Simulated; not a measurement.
# ZrS (Fm-3m): further runs

Aim: see how the results for ZrS move with the level of theory and the settings. Levels: PBE, PBE+D3(BJ), PBE+D4. Tasks: single point, relaxation of cell and atoms.

Program: an electronic-structure code. These are calculated values, not measurements. Logs are shortened: lines on timing, memory, paths and dates and some standing lists are left out, and cuts for length are marked.

### Step 1. The structure

It takes space group Fm-3m (No. 225, cubic). Conventional cell: a = 5.250 Å, b = 5.250 Å, c = 5.250 Å, α = 90.00°, β = 90.00°, γ = 90.00°. Zr (site symmetry m-3m) is surrounded by 6 S at 2.62 Å. Around S (site symmetry m-3m) lie 6 Zr at 2.62 Å.

### Step 2. Single point, PBE

input.yaml

```yaml
crystal:
  lattice:
    - [0.0, 2.625, 2.625]
    - [2.625, 0.0, 2.625]
    - [2.625, 2.625, 0.0]
  atoms:
    - { symbol: Zr, position: [0.0, 0.0, 0.0] }
    - { symbol: S, position: [0.5, 0.5, 0.5] }
hamiltonian:
  xc: pbe
  pseudopotentials: { kind: paw }
kpoints:
  mp_grid: { grid: [9, 9, 9] }
scf:
  occupations: { method: gaussian, width: 0.028 }
output:
  forces: true
  stress: true
  eigenvalues: true
```

Potentials or basis: built-in PAW.

Command:

```console
dft run input.yaml --threads 2 --pin off --max-ram 5632MiB --backend cpu --events-out ev --progress --plain --runs-dir out
```

What it wrote:

```text
Warning: RAYON_NUM_THREADS=2 ignored (pool sized by the plan → 2); use --threads N
Engine: dft, x86_64-unknown-linux-gnu
Pseudopotentials: kind: paw
Pseudopotential: Zr, paw, valence charge 12, recommended cutoff 420 eV (normal), Zr.paw
Pseudopotential: S, paw, valence charge 6, recommended cutoff 420 eV (normal), S.paw
Functional definition: PBE
  parameter kappa = 0.804
  parameter beta = 0.06672455060314922
  exchange = pbe_x(kappa = kappa, mu = beta*pi^2/3)
  correlation = pbe_c(beta = beta)
Crystal: 2 atoms, lattice volume = 36.176 Å³
Basis set: ecut = 420 eV, 725 PW (Γ), exchange–correlation on 50×50×50 points (8 copies of the dense FFT grid, shifted against one another)
Bands: 13, of which v1, the nominal top of the filled ones, is band 9 counted from 1 (8 counted from 0)
Symmetry: 48 space group operations
Space group: Fm-3m (ITA 225), of the structure as read, at distance tolerance 3.3e-5 Å
k-points: 35 of 729
Non-local potential: Zr, projectors of the file, l = 0: 3, l = 1: 2, l = 2: 2, l = 3: 2
Non-local potential: S, projectors of the file, l = 0: 2, l = 1: 2, l = 2: 2
PAW form: soft (Blöchl's): semilocal exchange-correlation on the pseudo side does not see the compensation charge
PAW one-centre angular grid: Zr, 590 points (default); XC on 64 Gauss nodes
PAW one-centre angular grid: S, 110 points (default); XC on 64 Gauss nodes
Initial density: superposition of atomic densities (neutral atoms: chi_scale 0, normalization atom), corrected by the library's trained network
Initial wavefunctions: pseudopotential atomic-orbital guess
Functional: x = pbe(κ = 0.804, μ = 0.2195149727645171), c = pbe(β = 0.06672455060314922)
SCF iter   1: F=—  HF=-5088.679940 eV  |F-HF|=—  |Δ(HF+E_count)|=         —  Δρ=2.42e-3  dr2=1.23e-3  ethr=1.77e-3  ⟨swp⟩=5.7  Hψ=5690  notcnv=0
automatic band count: the SCF goes on with 17 bands, as 13 were too few: the levels above may hold too much charge
preconditioner: auto → none  [insulator: Δε(μ)=0.116 eV  Ē_g=11.458 eV  σ=0.028 eV  W_gap=0.67  n_scr=14 (ndim 8)  ℏωp=19.5 eV  f_vac=0.000  D(μ)=2.43/eV (n_scr^D=26)  ε∞_Penn≈3.9]
SCF iter   2: F=—  HF=-5088.677727 eV  |F-HF|=—  |Δ(HF+E_count)|=   2.21e-3  Δρ=1.19e-3  dr2=3.50e-4  ethr=6.82e-6  ⟨swp⟩=2.3  Hψ=1128  notcnv=0  defer=44
SCF iter   3: F=—  HF=-5088.677835 eV  |F-HF|=—  |Δ(HF+E_count)|=   1.08e-4  Δρ=4.31e-4  dr2=7.38e-5  ethr=1.95e-6  ⟨swp⟩=2.0  Hψ=787  notcnv=0  defer=44
SCF iter   4: F=—  HF=-5088.677839 eV  |F-HF|=—  |Δ(HF+E_count)|=   4.19e-6  Δρ=1.38e-4  dr2=6.23e-6  ethr=4.10e-7  ⟨swp⟩=3.0  Hψ=818  notcnv=0  defer=44
iter 5 did not close the SCF: its close was put off for the readings that it lacked (scf_convergence_deferred on its scf_iter line)
SCF iter   5: F=-5088.677837 eV  HF=-5088.677837 eV  |F-HF|=2.45e-8  |Δ(HF+E_count)|=   1.79e-6  Δρ=1.26e-5  dr2=5.24e-8  ethr=3.46e-8  ⟨swp⟩=2.9  Hψ=813  notcnv=0  defer=44
SCF iter   6: F=-5088.677837 eV  HF=-5088.677837 eV  |F-HF|=9.45e-10  |Δ(HF+E_count)|=   1.05e-8  Δρ=1.85e-6  dr2=1.47e-9  ethr=2.91e-10  ⟨swp⟩=5.1  Hψ=2486  notcnv=0
SCF 1 converged in 6 iterations: F = -5088.677837 eV  dr2 = 1.47e-9
SCF converged after 6 iterations
Free energy (F): -5088.677837 eV
Harris-Foulkes:  -5088.677837 eV  (|F-HF|=9.45e-10)
Internal energy: -5088.676885 eV  (E = F + TS)
E sigma→0 (E₀):  -5088.677361 eV
Entropy (-TS):   -0.000952 eV (-0.476 meV/atom)
Fermi energy:    14.577533 eV
--- Per-component energies (eV) ---
  E_band       = -72.678791
  E_kinetic    = 444.278512
  E_local      = -698.812817  (includes V_loc(G=0)·N_el)
  E_nonlocal   = 107.721575
  E_hartree    = 220.361070
  E_xc         = -260.856162
  E_vxc        = -281.338764  (∫ρ·V_xc dr)
  E_paw        = -3554.389624  (= ΣΔE_a)
  E_vpaw       = -85.248732  (= ΣTr[D̂ρ^β])
  E_aug_tail   = 0.000026  (compensation charges beyond the density's cutoff)
  E_ewald      = -1346.979466
  E_smearing   = -0.000952  (= −TS)
  E_closure    = 0.000000  (closes the sum)
  Σ components = -5088.677837   (vs F -5088.677837, Δ=0.00e0)
--- Forces (eV/Å), atoms counted from 1 ---
  atom   1  Zr    -0.00000000     0.00000000    -0.00000000
  atom   2  S      0.00000000    -0.00000000    -0.00000000
  max |Σ_I F_I| component: 4.73e-30 eV/Å
--- Stress (GPa, compression-positive) ---
       -1.701650      -0.000000       0.000000
       -0.000000      -1.701650       0.000000
       -0.000000       0.000000      -1.701650
  P = ⅓ Tr σ = -1.7016 GPa (-17.016 kbar)
--- Band table (eV; the first three rows and the last of 35) ---
  k-point 0: bands = ["-35.4050", "-13.3710", "-13.3710", "-13.3710", "-1.2559", "11.0558", "11.0558", "11.0558", "13.2616", "13.2616", "13.2616", "13.9308", "13.9308", "16.4669", "21.8101", "26.6896", "26.6896"]
  k-point 1: bands = ["-35.4020", "-13.4127", "-13.3745", "-13.3745", "-1.1025", "10.2151", "10.5154", "10.5154", "13.5199", "13.5199", "13.5576", "14.6923", "14.6923", "17.1500", "22.2917", "25.8109", "26.1033"]
  k-point 2: bands = ["-35.3944", "-13.5163", "-13.3835", "-13.3835", "-0.6915", "8.7609", "9.6673", "9.6673", "13.9972", "14.1511", "14.1511", "16.2923", "16.2923", "18.4883", "22.6862", "24.4709", "24.4709"]
  k-point 34: bands = ["-35.3717", "-13.5833", "-13.5406", "-13.4794", "-0.1051", "8.2090", "8.7824", "8.8042", "14.1815", "15.1147", "16.3939", "16.9203", "17.2364", "21.4281", "22.1579", "22.7940", "23.9330"]
```

Wall time 0.5 s (2 threads of Intel Xeon 6975P-C (Granite Rapids), shared host); peak memory 0.33 GiB.

What came out:

| Quantity | Value |
| --- | --- |
| Free energy | -5088.6778 eV |
| Pressure | -1.7 GPa |
| Band gap on the k mesh | none (metal or under the smearing width) |

### Step 3. Relaxation of cell and atoms, PBE+D3(BJ)

input.yaml: that of step 2 with these lines changed.

```diff
@@ -11,2 +11,3 @@
   pseudopotentials: { kind: paw }
+  dispersion: d3bj
 kpoints:
@@ -14,3 +15,3 @@
 scf:
-  occupations: { method: gaussian, width: 0.028 }
+  occupations: { method: fermi_dirac, width: 0.05 }
 output:
@@ -18,2 +19,5 @@
   stress: true
-  eigenvalues: true
+relax:
+  f_tol: 0.01
+  max_steps: 40
+  cell: { stress_tol: 0.05 }
```

Potentials or basis: built-in PAW.

Command:

```console
dft run input.yaml --threads 2 --pin off --max-ram 5632MiB --backend cpu --events-out ev --progress --plain --runs-dir out
```

Run time: 1.8 s. Hardware: 2 threads of Intel Xeon 6975P-C (Granite Rapids), shared host; peak memory 0.35 GiB.

Results (log left out):

| Quantity | Value |
| --- | --- |
| Free energy | -5089.7144 eV |
| Relaxed volume | 17.25 Å³/atom |
| Relaxed cell | a = 3.654 Å, b = 3.654 Å, c = 3.654 Å, α = 60.00°, β = 60.00°, γ = 60.00° |
| Space group after relaxing (to 0.05 Å) | Fm-3m (No. 225) |
| Energy gained by relaxing | 17.1 meV/atom |
| Ionic steps | 5 |
| Pressure after relaxing | 0.0 GPa |

The path:
| step | energy change (eV) | largest force (eV/Å) | volume (Å³) |
| --- | --- | --- | --- |
| 1 | 0.0000 | 0.0000 | 36.18 |
| 2 | -0.0207 | 0.0000 | 33.49 |
| 3 | -0.0344 | 0.0000 | 34.58 |
| 4 | -0.0345 | 0.0000 | 34.49 |
| 5 | -0.0343 | 0.0000 | 34.49 |

Final structure:
```xyz
2
Lattice="0.0000 2.5836 2.5836 2.5836 0.0000 2.5836 2.5836 2.5836 0.0000" Properties=species:S:1:pos:R:3 pbc="T T T"
Zr    0.0000    0.0000    0.0000
S     2.5836    2.5836    2.5836
```

Caveat: the plane-wave basis is chosen anew once the cell has moved, so the energies of steps on either side of that aren't comparable.

### Step 4. Relaxation of cell and atoms, PBE+D4

input.yaml: that of step 3 with these lines changed.

```diff
@@ -11,3 +11,3 @@
   pseudopotentials: { kind: paw }
-  dispersion: d3bj
+  dispersion: d4
 kpoints:
```

Command:

```console
dft run input.yaml --threads 2 --pin off --max-ram 5632MiB --backend cpu --events-out ev --progress --plain --runs-dir out
```

Wall time 2 s (2 threads of Intel Xeon 6975P-C (Granite Rapids), shared host); peak memory 0.35 GiB.

Results (log left out):

| Item | Value |
| --- | --- |
| Free energy | -5089.3588 eV |
| Relaxed volume | 17.45 Å³/atom |
| Relaxed cell | a = 3.668 Å, b = 3.668 Å, c = 3.668 Å, α = 60.00°, β = 60.00°, γ = 60.00° |
| Space group after relaxing (to 0.05 Å) | Fm-3m (No. 225) |
| Energy gained by relaxing | 9.6 meV/atom |
| Ionic steps | 5 |
| Pressure after relaxing | 0.0 GPa |

Step by step:
```csv
step,energy change (eV),largest force (eV/Å),volume (Å³)
1,0.0000,0.0000,36.18
2,-0.0119,0.0000,34.15
3,-0.0193,0.0000,34.95
4,-0.0194,0.0000,34.91
5,-0.0192,0.0000,34.91
```

Final structure:
```
Zr S
1.0
     0.00000    2.59393    2.59393
     2.59393    0.00000    2.59393
     2.59393    2.59393    0.00000
Zr S
1 1
Direct
  0.00000 0.00000 0.00000
  0.50000 0.50000 0.50000
```

Caveat: the plane-wave basis is chosen anew once the cell has moved, so the energies of steps on either side of that aren't comparable.

### Step 5. Overview

```csv
task,level,cell,smearing,pressure (GPa),relaxed volume (Å³/atom)
single point,PBE,as given,gaussian 0.028 eV,-1.7,-
relaxation of cell and atoms,PBE+D3(BJ),relaxed,fermi-dirac 0.05 eV,0.0,17.25
relaxation of cell and atoms,PBE+D4,relaxed,fermi-dirac 0.05 eV,0.0,17.45
```

Alike in all rows: potentials or basis built-in PAW; no spin polarisation; k mesh 9 × 9 × 9; cutoff (eV) 420.

Caveats: the plane-wave basis is chosen anew once the cell has moved, so the energies of steps on either side of that aren't comparable (some runs).

Absolute energies hang on the potentials; compare differences alone.
